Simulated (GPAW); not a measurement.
# Ni (Fm-3m) in GPAW: notebook

The runs below take Ni through relaxation of cell and atoms, with RPBE+D4, revPBE+D3(BJ), revPBE+D4, BLYP+D3(BJ).

Everything below comes from runs of GPAW 26.7.0. Logs are shortened: lines on timing, memory, paths and dates and some standing lists are left out, and cuts for length are marked. The log counts tension as positive stress, the text compression.

### 1 Starting point

It takes space group Fm-3m (No. 225, cubic). The conventional cell has a = 3.475 Å, b = 3.475 Å, c = 3.475 Å, α = 90.00°, β = 90.00°, γ = 90.00°. Ni (site symmetry m-3m) has 12 Ni at 2.46 Å as nearest neighbours.

### 2 Relaxation of cell and atoms, RPBE+D4, collinear spin, ferromagnetic start

run.py

```python
from ase import Atoms
from ase.calculators.mixing import SumCalculator
from ase.filters import FrechetCellFilter
from ase.io import write
from ase.optimize import LBFGS
from dftd4.ase import DFTD4
from gpaw import GPAW, PW

atoms = Atoms(['Ni'],
              cell=[[0.0, 1.737572933, 1.737572933],
                    [1.737572933, 0.0, 1.737572933],
                    [1.737572933, 1.737572933, 0.0]],
              scaled_positions=[[0.0, 0.0, 0.0]],
              pbc=True)
atoms.set_initial_magnetic_moments([1.0])

calc = GPAW(mode=PW(600),
            xc='RPBE',
            kpts={'size': (13, 13, 13), 'gamma': True},
            occupations={'name': 'fermi-dirac', 'width': 0.05},
            nbands=17,
            convergence={'density': 1e-05, 'forces': 0.0001},
            maxiter=150,
            txt='gpaw.txt')
atoms.calc = SumCalculator([calc, DFTD4(method='rpbe')])
opt = LBFGS(FrechetCellFilter(atoms), trajectory='relax.traj', logfile='-')
done = opt.run(fmax=0.01, steps=100)
calc.write('gs.gpw')
write('result.traj', atoms)
print('Converged:', done)
print('Cell:', atoms.cell.cellpar().round(4))
print('Volume:', round(atoms.get_volume(), 4))
print(atoms.get_scaled_positions().round(5))
```

Potentials or basis: the program's PAW data sets (release 1.2.1) made for this functional, pw.

On the command line:

```console
OMP_NUM_THREADS=1 python run.py
```

gpaw.txt:

```text
__  _  _
 | _ |_)|_||  |
 |__||  | ||/\| - 26.7.0

Input parameters:
  mode=PW(ecut=600.0),
  convergence={'density': 1e-05, 'forces': 0.0001},
  kpts=MonkhorstPack(size=(13, 13, 13), gamma=True),
  maxiter=150,
  nbands=17,
  occupations=Occupations(name='fermi-dirac', width=0.05),
  xc=XC(name='RPBE')

Diagonalizing LCAO Hamiltonian
Converting LCAO to pw mode

       Ni

Atoms  # Å, Bohr magnetons
|   | symbol |        x |        y |        z |    initial magnetic moments |
|---|--------|----------|----------|----------|-----------------------------|
| 0 |     Ni | 0.000000 | 0.000000 | 0.000000 | ( 0.0000,  0.0000,  1.0000) |

Unit cell  # Å
| periodic |        x |        y |        z |  lengths |    angles |
|----------|----------|----------|----------|----------|-----------|
|      yes | 0.000000 | 1.737573 | 1.737573 | 2.457299 | 60.000000 |
|      yes | 1.737573 | 0.000000 | 1.737573 | 2.457299 | 60.000000 |
|      yes | 1.737573 | 1.737573 | 0.000000 | 2.457299 | 60.000000 |

Number of symmetries: 48
Symmetry operations  # r_c * U_cc + t_c -> r_c
|    | kind |            matrix            |
|----|------|------------------------------|
|  0 |  σ   |  1, 0, 0,  1, 0,-1,  1,-1, 0 |
|  1 |  C2  |  1, 0, 0,  1,-1, 0,  1, 0,-1 |
|  2 |  E   |  1, 0, 0,  0, 1, 0,  0, 0, 1 |
|  3 |  σ   |  1, 0, 0,  0, 0, 1,  0, 1, 0 |
|  4 |  C4  |  1, 0,-1,  1, 0, 0,  1,-1, 0 |
|  5 |  S6  |  1, 0,-1,  1,-1, 0,  1, 0, 0 |
|  6 |  σ   |  1, 0,-1,  0, 1,-1,  0, 0,-1 |
|  7 |  C3  |  1, 0,-1,  0, 0,-1,  0, 1,-1 |
|  8 |  S6  |  1,-1, 0,  1, 0, 0,  1, 0,-1 |
|  9 |  C4  |  1,-1, 0,  1, 0,-1,  1, 0, 0 |
| 10 |  C3  |  1,-1, 0,  0,-1, 1,  0,-1, 0 |
| 11 |  σ   |  1,-1, 0,  0,-1, 0,  0,-1, 1 |
| 12 |  σ   |  0, 1, 0,  1, 0, 0,  0, 0, 1 |
| 13 |  C4  |  0, 1, 0,  0, 1,-1, -1, 1, 0 |
| 14 |  C3  |  0, 1, 0,  0, 0, 1,  1, 0, 0 |
| 15 |  S6  |  0, 1, 0, -1, 1, 0,  0, 1,-1 |
| 16 |  C2  |  0, 1,-1,  1, 0,-1,  0, 0,-1 |
| 17 |  σ   |  0, 1,-1,  0, 1, 0, -1, 1, 0 |
| 18 |  S4  |  0, 1,-1,  0, 0,-1,  1, 0,-1 |
| 19 |  C4  |  0, 1,-1, -1, 1, 0,  0, 1, 0 |
| 20 |  C3  |  0, 0, 1,  1, 0, 0,  0, 1, 0 |
| 21 |  σ   |  0, 0, 1,  0, 1, 0,  1, 0, 0 |
[... 136 lines left out ...]
SCF iterations
|iter     | |      energy | eigst |  dens |force |  magmom |
|---------|-|-------------|-------|-------|------|---------|
|iter:   1| |   -6.607634 | -0.04 |       |      |  +1.0010|
|iter:   2| |   -6.617958 | -2.91 | -1.45 |      |  +0.9844|
|iter:   3| |   -6.736715 | -2.55 | -1.48 |      |  +0.7815|
|iter:   4| |   -6.758523 | -2.77 | -1.80 |      |  +0.6201|
|iter:   5| |   -6.758711 | -4.67 | -2.62 |      |  +0.6390|
|iter:   6| |   -6.758760c| -6.56 | -3.18 |      |  +0.6367|
|iter:   7| |   -6.758813c| -6.25 | -3.47 |      |  +0.6349|
|iter:   8| |   -6.758823c| -7.40c| -4.03 |      |  +0.6346|
|iter:   9| |   -6.758827c| -7.94c| -4.40 |      |  +0.6347|
|iter:  10| |   -6.758826c| -8.07c| -4.93 |      |  +0.6347|
|iter:  11| |   -6.758826c| -8.31c| -5.30c|      |  +0.6346|
|iter:  12| |   -6.758826c| -9.82c| -6.47c|-24.47c|  +0.6346|

Converged in 12 steps
Energy contributions relative to reference atoms: (reference = -41373.514253)

Energy contributions:
  Kinetic:           8.752659
  Coulomb:          -6.437702
  Zero:              0.095404
  External:          0.000000
  Xc:               -9.163208
  Entropy:          -0.011958
  Spinorbit:         0.000000
  ----------------------------
  Free energy:      -6.764805
  Extrapolated:     -6.758826

dipole moment: (-7.104011, -7.104011, -7.104011)  # |e|*Ang

Total magnetic moment: (0.000000, 0.000000, 0.634641)
[... 28 lines left out ...]
No gap
No difference between direct/indirect transitions

Stress tensor  # eV/Ang^3
|         x |         y |         z |
|-----------|-----------|-----------|
| -0.106572 | -0.000000 |  0.000000 |
| -0.000000 | -0.106572 |  0.000000 |
|  0.000000 |  0.000000 | -0.106572 |

Forces  # eV/Ang
|       x |        y |        z |
|---------|----------|----------|
| 0.00000 | -0.00000 | -0.00000 |  # Ni   0

Interpolating wave functions to new cell

       Ni

Atoms  # Å, Bohr magnetons
|   | symbol |         x |         y |         z |    initial magnetic moments |
|---|--------|-----------|-----------|-----------|-----------------------------|
| 0 |     Ni | -0.000000 | -0.000000 | -0.000000 | ( 0.0000,  0.0000,  0.6722) |

Unit cell  # Å
| periodic |         x |        y |        z |  lengths |    angles |
|----------|-----------|----------|----------|----------|-----------|
|      yes | -0.000000 | 1.743211 | 1.743211 | 2.465273 | 60.000000 |
|      yes |  1.743211 | 0.000000 | 1.743211 | 2.465273 | 60.000000 |
|      yes |  1.743211 | 1.743211 | 0.000000 | 2.465273 | 60.000000 |

Number of symmetries: 48
Symmetry operations  # r_c * U_cc + t_c -> r_c
|    | kind |            matrix            |
|----|------|------------------------------|
|  0 |  σ   |  1, 0, 0,  1, 0,-1,  1,-1, 0 |
|  1 |  C2  |  1, 0, 0,  1,-1, 0,  1, 0,-1 |
|  2 |  E   |  1, 0, 0,  0, 1, 0,  0, 0, 1 |
|  3 |  σ   |  1, 0, 0,  0, 0, 1,  0, 1, 0 |
|  4 |  C4  |  1, 0,-1,  1, 0, 0,  1,-1, 0 |
|  5 |  S6  |  1, 0,-1,  1,-1, 0,  1, 0, 0 |
|  6 |  σ   |  1, 0,-1,  0, 1,-1,  0, 0,-1 |
|  7 |  C3  |  1, 0,-1,  0, 0,-1,  0, 1,-1 |
|  8 |  S6  |  1,-1, 0,  1, 0, 0,  1, 0,-1 |
|  9 |  C4  |  1,-1, 0,  1, 0,-1,  1, 0, 0 |
| 10 |  C3  |  1,-1, 0,  0,-1, 1,  0,-1, 0 |
| 11 |  σ   |  1,-1, 0,  0,-1, 0,  0,-1, 1 |
| 12 |  σ   |  0, 1, 0,  1, 0, 0,  0, 0, 1 |
| 13 |  C4  |  0, 1, 0,  0, 1,-1, -1, 1, 0 |
| 14 |  C3  |  0, 1, 0,  0, 0, 1,  1, 0, 0 |
| 15 |  S6  |  0, 1, 0, -1, 1, 0,  0, 1,-1 |
| 16 |  C2  |  0, 1,-1,  1, 0,-1,  0, 0,-1 |
| 17 |  σ   |  0, 1,-1,  0, 1, 0, -1, 1, 0 |
| 18 |  S4  |  0, 1,-1,  0, 0,-1,  1, 0,-1 |
| 19 |  C4  |  0, 1,-1, -1, 1, 0,  0, 1, 0 |
| 20 |  C3  |  0, 0, 1,  1, 0, 0,  0, 1, 0 |
| 21 |  σ   |  0, 0, 1,  0, 1, 0,  1, 0, 0 |
[... 136 lines left out ...]
SCF iterations
|iter     | |      energy | eigst |  dens |force |  magmom |
|---------|-|-------------|-------|-------|------|---------|
|iter:   1| |   -6.770049 | -2.59 |       |      |  +0.6346|
|iter:   2| |   -6.769562 | -5.86 | -2.42 |      |  +0.6345|
|iter:   3| |   -6.768854c| -5.33 | -2.52 |      |  +0.6343|
|iter:   4| |   -6.768861c| -6.32 | -3.17 |      |  +0.6345|
|iter:   5| |   -6.768882c| -5.78 | -3.33 |      |  +0.6351|
|iter:   6| |   -6.768883c| -8.52c| -4.05 |      |  +0.6352|
|iter:   7| |   -6.768883c| -8.16c| -4.14 |      |  +0.6354|
|iter:   8| |   -6.768883c| -8.11c| -4.72 |      |  +0.6354|
|iter:   9| |   -6.768883c| -7.59c| -4.94 |      |  +0.6354|
|iter:  10| |   -6.768883c| -9.90c| -6.42c|      |  +0.6354|
|iter:  11| |   -6.768883c|-10.89c| -6.93c|-24.95c|  +0.6354|

Converged in 11 steps
Energy contributions relative to reference atoms: (reference = -41373.514253)

Energy contributions:
  Kinetic:           8.317584
  Coulomb:          -6.106065
  Zero:              0.096618
  External:          0.000000
  Xc:               -9.070962
  Entropy:          -0.012117
  Spinorbit:         0.000000
  ----------------------------
  Free energy:      -6.774941
  Extrapolated:     -6.768883

dipole moment: (-7.124933, -7.124933, -7.124933)  # |e|*Ang

Total magnetic moment: (0.000000, 0.000000, 0.635435)
[... 28 lines left out ...]
No gap
No difference between direct/indirect transitions

Stress tensor  # eV/Ang^3
|         x |         y |         z |
|-----------|-----------|-----------|
| -0.090639 | -0.000000 |  0.000000 |
| -0.000000 | -0.090639 | -0.000000 |
|  0.000000 | -0.000000 | -0.090639 |

Forces  # eV/Ang
|       x |       y |       z |
|---------|---------|---------|
| 0.00000 | 0.00000 | 0.00000 |  # Ni   0

Interpolating wave functions to new cell

       Ni

Atoms  # Å, Bohr magnetons
|   | symbol |         x |         y |         z |    initial magnetic moments |
|---|--------|-----------|-----------|-----------|-----------------------------|
| 0 |     Ni | -0.000000 | -0.000000 | -0.000000 | ( 0.0000,  0.0000,  0.6738) |

Unit cell  # Å
| periodic |         x |        y |         z |  lengths |    angles |
|----------|-----------|----------|-----------|----------|-----------|
|      yes | -0.000000 | 1.746130 |  1.746130 | 2.469401 | 60.000000 |
|      yes |  1.746130 | 0.000000 |  1.746130 | 2.469401 | 60.000000 |
|      yes |  1.746130 | 1.746130 | -0.000000 | 2.469401 | 60.000000 |

Number of symmetries: 48
Symmetry operations  # r_c * U_cc + t_c -> r_c
|    | kind |            matrix            |
|----|------|------------------------------|
|  0 |  σ   |  1, 0, 0,  1, 0,-1,  1,-1, 0 |
|  1 |  C2  |  1, 0, 0,  1,-1, 0,  1, 0,-1 |
|  2 |  E   |  1, 0, 0,  0, 1, 0,  0, 0, 1 |
|  3 |  σ   |  1, 0, 0,  0, 0, 1,  0, 1, 0 |
|  4 |  C4  |  1, 0,-1,  1, 0, 0,  1,-1, 0 |
|  5 |  S6  |  1, 0,-1,  1,-1, 0,  1, 0, 0 |
|  6 |  σ   |  1, 0,-1,  0, 1,-1,  0, 0,-1 |
|  7 |  C3  |  1, 0,-1,  0, 0,-1,  0, 1,-1 |
|  8 |  S6  |  1,-1, 0,  1, 0, 0,  1, 0,-1 |
|  9 |  C4  |  1,-1, 0,  1, 0,-1,  1, 0, 0 |
| 10 |  C3  |  1,-1, 0,  0,-1, 1,  0,-1, 0 |
| 11 |  σ   |  1,-1, 0,  0,-1, 0,  0,-1, 1 |
| 12 |  σ   |  0, 1, 0,  1, 0, 0,  0, 0, 1 |
| 13 |  C4  |  0, 1, 0,  0, 1,-1, -1, 1, 0 |
| 14 |  C3  |  0, 1, 0,  0, 0, 1,  1, 0, 0 |
| 15 |  S6  |  0, 1, 0, -1, 1, 0,  0, 1,-1 |
| 16 |  C2  |  0, 1,-1,  1, 0,-1,  0, 0,-1 |
| 17 |  σ   |  0, 1,-1,  0, 1, 0, -1, 1, 0 |
| 18 |  S4  |  0, 1,-1,  0, 0,-1,  1, 0,-1 |
| 19 |  C4  |  0, 1,-1, -1, 1, 0,  0, 1, 0 |
| 20 |  C3  |  0, 0, 1,  1, 0, 0,  0, 1, 0 |
| 21 |  σ   |  0, 0, 1,  0, 1, 0,  1, 0, 0 |
[... 128 lines left out ...]
convergence criteria:
- Maximum integral of absolute [dens]ity change: 1e-05 electrons / valence electron
- Maximum change in the atomic [forces] across last 2 cycles: 0.0001 eV/Ang OR
Maximum error relative to the maximum force is below inf
- Maximum [total energy] change in last 3 cyles: 0.0005 eV / valence electron
- Maximum integral of absolute [eigenst]ate change: 4e-08 eV^2 / valence electron
maximum number of iterations: 150

SCF iterations
|iter     | |      energy | eigst |  dens |force |  magmom |
|---------|-|-------------|-------|-------|------|---------|
|iter:   1| |   -6.773793 | -3.08 |       |      |  +0.6354|
|iter:   2| |   -6.773664 | -6.42 | -2.71 |      |  +0.6354|
|iter:   3| |   -6.773483c| -5.89 | -2.80 |      |  +0.6353|
|iter:   4| |   -6.773485c| -6.90 | -3.46 |      |  +0.6354|
|iter:   5| |   -6.773491c| -6.34 | -3.61 |      |  +0.6357|
|iter:   6| |   -6.773492c| -7.62c| -4.34 |      |  +0.6357|
|iter:   7| |   -6.773492c| -8.70c| -4.43 |      |  +0.6358|
|iter:   8| |   -6.773492c| -8.65c| -5.01c|      |  +0.6358|
|iter:   9| |   -6.773492c| -8.11c| -5.24c|-25.06c|  +0.6358|

Converged in 9 steps
Energy contributions relative to reference atoms: (reference = -41373.514253)

Energy contributions:
  Kinetic:           8.098966
  Coulomb:          -5.939491
  Zero:              0.097215
  External:          0.000000
  Xc:               -9.024083
  Entropy:          -0.012199
  Spinorbit:         0.000000
  ----------------------------
  Free energy:      -6.779591
  Extrapolated:     -6.773492

dipole moment: (-7.135748, -7.135748, -7.135748)  # |e|*Ang

Total magnetic moment: (0.000000, 0.000000, 0.635836)
[... 28 lines left out ...]
No gap
No difference between direct/indirect transitions

Stress tensor  # eV/Ang^3
|         x |         y |         z |
|-----------|-----------|-----------|
| -0.082689 |  0.000000 | -0.000000 |
|  0.000000 | -0.082689 | -0.000000 |
| -0.000000 | -0.000000 | -0.082689 |

Forces  # eV/Ang
|       x |        y |       z |
|---------|----------|---------|
| 0.00000 | -0.00000 | 0.00000 |  # Ni   0

# Writing to gs.gpw (mode='')
```

It took 48 s on 1 thread of Intel Xeon Platinum 8488C (Sapphire Rapids), shared host; peak memory 0.17 GiB.

What came out:

```yaml
Free_energy: -7.6996 eV
Relaxed_volume: 10.65 Å³/atom
Relaxed_cell: a = 2.469 Å, b = 2.469 Å, c = 2.469 Å, α = 60.00°, β = 60.00°, γ = 60.00°
Space_group_after_relaxing_to_0.05_Å: Fm-3m (No. 225)
Energy_gained_by_relaxing: 1.6 meV/atom
Ionic_steps: 3
Pressure_after_relaxing: 0.0 GPa
Band_gap_on_the_k_mesh: none (metal or under the smearing width)
Net_moment: 0.64 μB per cell
Site_moments: Ni +0.67 μB
Dispersion_energy_per_atom: -0.920 eV
```

The path:
| step | energy change (eV) | largest force (eV/Å) | pressure (GPa) | volume (Å³) |
| --- | --- | --- | --- | --- |
| 1 | 0.0000 | 0.0000 | 3.46 | 10.49 |
| 2 | -0.0014 | 0.0000 | 1.17 | 10.59 |
| 3 | -0.0016 | 0.0000 | 0.03 | 10.65 |

Final structure:
```
Ni
1.0
     0.00000    1.74613    1.74613
     1.74613    0.00000    1.74613
     1.74613    1.74613    0.00000
Ni
1
Direct
  0.00000 0.00000 0.00000
```

Levels at points of the mesh, in eV from the Fermi level:
Spin up:
```tsv
k point	band 6	band 7	band 8	band 9	band 10	band 11
(0.00, 0.00, 0.00)	-2.58	-2.58	-1.34	-1.34	23.79	27.66
```
Spin down:
| k point | band 6 | band 7 | band 8 | band 9 | band 10 | band 11 |
| --- | --- | --- | --- | --- | --- | --- |
| (0.00, 0.00, 0.00) | -1.79 | -1.79 | -0.73 | -0.73 | 23.57 | 27.62 |

Caveat: each step starts from the last one's moments, so a moment once lost doesn't come back; the stock nickel data set gives pressures a few GPa off other programs; the real-space grid changes only in steps as the cell moves; pairwise dispersion overbinds metals, which lowers pressure and volume.

### 3 Relaxation of cell and atoms, revPBE+D3(BJ), collinear spin, ferromagnetic start

run.py

```python
from ase.calculators.mixing import SumCalculator
from ase.filters import FrechetCellFilter
from ase.io import read, write
from ase.optimize import FIRE
from dftd3.ase import DFTD3
from gpaw import GPAW, PW

atoms = read('POSCAR')
atoms.set_initial_magnetic_moments([1.0])

calc = GPAW(mode=PW(600),
            xc='revPBE',
            kpts={'size': (13, 13, 13), 'gamma': True},
            occupations={'name': 'fermi-dirac', 'width': 0.05},
            nbands=17,
            convergence={'density': 1e-05, 'forces': 0.0001},
            maxiter=150,
            txt='gpaw.txt')
atoms.calc = SumCalculator([calc, DFTD3(method='revpbe', damping='d3bj')])
opt = FIRE(FrechetCellFilter(atoms), trajectory='relax.traj', logfile='-')
done = opt.run(fmax=0.05, steps=100)
calc.write('gs.gpw')
write('result.traj', atoms)
print('Converged:', done)
print('Cell:', atoms.cell.cellpar().round(4))
print('Volume:', round(atoms.get_volume(), 4))
print(atoms.get_scaled_positions().round(5))
```

POSCAR

```
Ni
1.0
    0.0000000000      1.7375729330      1.7375729330
    1.7375729330      0.0000000000      1.7375729330
    1.7375729330      1.7375729330      0.0000000000
Ni
1
Direct
    0.0000000000      0.0000000000      0.0000000000
```

Potentials or basis: the program's PAW data sets (release 1.2.1) made for this functional, pw.

On the command line:

```console
OMP_NUM_THREADS=1 python run.py
```

Wall time 18 s (1 thread of Intel Xeon Platinum 8488C (Sapphire Rapids), shared host); peak memory 0.15 GiB.

It converged, with:

```
Free energy                : -7.7917 eV
Pressure after relaxing    : 0.7 GPa
Band gap on the k mesh     : none (metal or under the smearing width)
Net moment                 : 0.63 μB per cell
Site moments               : Ni +0.67 μB
Dispersion energy per atom : -0.926 eV
```

Final structure:
```
Ni
1.0
     0.00000    1.73757    1.73757
     1.73757    0.00000    1.73757
     1.73757    1.73757    0.00000
Ni
1
Direct
  0.00000 0.00000 0.00000
```

Levels at points of the mesh, in eV from the Fermi level:
Spin up:
```csv
k point,band 4,band 5,band 6,band 7,band 8,band 9,band 10,band 11,band 12,band 13
"(0.00, 0.00, 0.00)",-9.47,-2.62,-2.62,-2.62,-1.35,-1.35,23.93,27.89,27.89,27.89
```
Spin down:
```tsv
k point	band 4	band 5	band 6	band 7	band 8	band 9	band 10	band 11	band 12	band 13
(0.00, 0.00, 0.00)	-9.52	-1.83	-1.83	-1.83	-0.74	-0.74	23.72	27.85	27.85	27.85
```

Caveat: each step starts from the last one's moments, so a moment once lost doesn't come back; the stock nickel data set gives pressures a few GPa off other programs; the relaxation stopped at its first step, so nothing moved; the real-space grid changes only in steps as the cell moves; pairwise dispersion overbinds metals, which lowers pressure and volume.

### 4 Relaxation of cell and atoms, revPBE+D4, collinear spin, ferromagnetic start

Edit run.py of step 3 so:

```diff
@@ -3,7 +3,7 @@
 from ase.io import read, write
-from ase.optimize import FIRE
-from dftd3.ase import DFTD3
+from ase.optimize import LBFGS
+from dftd4.ase import DFTD4
 from gpaw import GPAW, PW
 
-atoms = read('POSCAR')
+atoms = read('Ni.xyz')
 atoms.set_initial_magnetic_moments([1.0])
@@ -18,5 +18,5 @@
             txt='gpaw.txt')
-atoms.calc = SumCalculator([calc, DFTD3(method='revpbe', damping='d3bj')])
-opt = FIRE(FrechetCellFilter(atoms), trajectory='relax.traj', logfile='-')
-done = opt.run(fmax=0.05, steps=100)
+atoms.calc = SumCalculator([calc, DFTD4(method='revpbe')])
+opt = LBFGS(FrechetCellFilter(atoms), trajectory='relax.traj', logfile='-')
+done = opt.run(fmax=0.02, steps=40)
 calc.write('gs.gpw')
```

Ni.xyz

```xyz
1
Lattice="0.0000000000 1.7375729330 1.7375729330 1.7375729330 0.0000000000 1.7375729330 1.7375729330 1.7375729330 0.0000000000" Properties=species:S:1:pos:R:3 pbc="T T T"
Ni     0.0000000000      0.0000000000      0.0000000000
```

On the command line:

```console
OMP_NUM_THREADS=1 python run.py
```

Wall time 49 s (1 thread of Intel Xeon Platinum 8488C (Sapphire Rapids), shared host); peak memory 0.18 GiB.

It converged, with:

| Quantity | Value |
| --- | --- |
| Free energy | -7.6831 eV |
| Relaxed volume | 10.63 Å³/atom |
| Relaxed cell | a = 2.468 Å, b = 2.468 Å, c = 2.468 Å, α = 60.00°, β = 60.00°, γ = 60.00° |
| Space group after relaxing (to 0.05 Å) | Fm-3m (No. 225) |
| Energy gained by relaxing | 1.3 meV/atom |
| Ionic steps | 3 |
| Pressure after relaxing | 0.0 GPa |
| Band gap on the k mesh | none (metal or under the smearing width) |
| Net moment | 0.64 μB per cell |
| Site moments | Ni +0.67 μB |
| Dispersion energy per atom | -0.806 eV |

Step by step:
```
step  energy change (eV)  largest force (eV/Å)  pressure (GPa)  volume (Å³)
   1              0.0000                0.0000            3.17        10.49
   2             -0.0012                0.0000            1.06        10.59
   3             -0.0013                0.0000            0.02        10.63
```

Final structure:
```
CELL_PARAMETERS angstrom
0.00000 1.74536 1.74536
1.74536 0.00000 1.74536
1.74536 1.74536 0.00000
ATOMIC_POSITIONS crystal
Ni 0.00000 0.00000 0.00000
```

Levels at points of the mesh, in eV from the Fermi level:
Spin up:
| k point | band 5 | band 6 | band 7 | band 8 | band 9 | band 10 | band 11 | band 12 |
| --- | --- | --- | --- | --- | --- | --- | --- | --- |
| (0.00, 0.00, 0.00) | -2.58 | -2.58 | -2.58 | -1.34 | -1.34 | 23.81 | 27.67 | 27.67 |
Spin down:
```csv
k point,band 4,band 5,band 6,band 7,band 8,band 9,band 10,band 11,band 12,band 13
"(0.00, 0.00, 0.00)",-9.42,-1.79,-1.79,-1.79,-0.73,-0.73,23.60,27.63,27.63,27.63
```

Caveat: each step starts from the last one's moments, so a moment once lost doesn't come back; the stock nickel data set gives pressures a few GPa off other programs; the real-space grid changes only in steps as the cell moves; pairwise dispersion overbinds metals, which lowers pressure and volume.

(Part 1 of 2 ends here.)
